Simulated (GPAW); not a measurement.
Runs of GPAW 26.7.0 on ZrB2. The structure is hexagonal, space group P6/mmm (No. 191). The conventional cell has a = 3.170 Å, b = 3.170 Å, c = 3.533 Å, α = 90.00°, β = 90.00°, γ = 120.00°. Zr (site symmetry 6/mmm) has 12 B at 2.54 Å as nearest neighbours. Around B (site symmetry -6m2) lie 3 B at 1.83 Å. 

```tsv
task	level	potentials or basis	spin	cell	k mesh	smearing	optimizer	fmax	max steps	target pressure	k mesh for the DOS	gap on the mesh (eV)	pressure (GPa)
relaxation of cell and atoms	PBEsol+D4	PAW data sets generated in the run's folder for this functional, pw	off	relaxed to 5 GPa	7 × 7 × 5	fermi-dirac 0.05 eV	BFGS	0.02 eV/Å	100	5 GPa	-	none	4.8
relaxation of cell and atoms	AM05	PAW data sets generated in the run's folder for this functional, pw	off	relaxed	7 × 7 × 5	fermi-dirac 0.05 eV	BFGS	0.05 eV/Å	100	-	-	none	0.2
relaxation of cell and atoms	rSCAN	GPAW PAW data sets (gpaw-data 1.2.1), pw	off	relaxed to 20 GPa	7 × 7 × 5	fermi-dirac 0.05 eV	LBFGS	0.01 eV/Å	100	20 GPa	-	none	20.0
density of states	RPBE+D3(BJ)	the program's PAW data sets (release 1.2.1) made for this functional, pw	off	volume scaled by 0.96	10 × 10 × 8	improved-tetrahedron-method	-	-	-	-	15 × 15 × 12	none	-23.2
band structure	r2SCAN	GPAW PAW data sets (gpaw-data 1.2.1), pw	SOC, no magnetisation	as given	7 × 7 × 5	fermi-dirac 0.05 eV	-	-	-	-	-	-	(a)
```

Alike in all rows: cutoff (eV) 800.

Problem. Fill in the values left out.

Solution. (a) 0.6.

Caveats: the real-space grid changes only in steps as the cell moves (some runs); pairwise dispersion overbinds metals, which lowers pressure and volume (some runs); the PAW data sets were made with another functional, which shifts forces and pressure a little (some runs); so large a pressure means that the cell lies far from this level's equilibrium, or that cutoff or potentials fall short (some runs); spin-orbit coupling was added after a scalar SCF, so levels and gaps hold it while energy, forces, pressure and moments don't (some runs); this program's spin-orbit splittings come out too wide for heavy elements (some runs).

A k mesh can miss the band edges, and rows without SOC leave out spin-orbit coupling on Zr.

A gap of «none» marks a metal or a gap under the smearing width.

Runs at the PBE level aren't shown here.

Cost: 5 timed runs behind this (inputs of 3 atoms) took 50 s to 4.8 min of wall time each (median 2.1 min), on one thread of Arm Neoverse V1 or Arm Neoverse V2. Of these: AM05 cell relaxation, 50 s; PBEsol+D4 cell relaxation, 2.1 min; r2SCAN band structure, 2.2 min; rSCAN cell relaxation, 4.8 min. Each time covers all that its run computed. The hosts were shared with other jobs, which can slow a run.
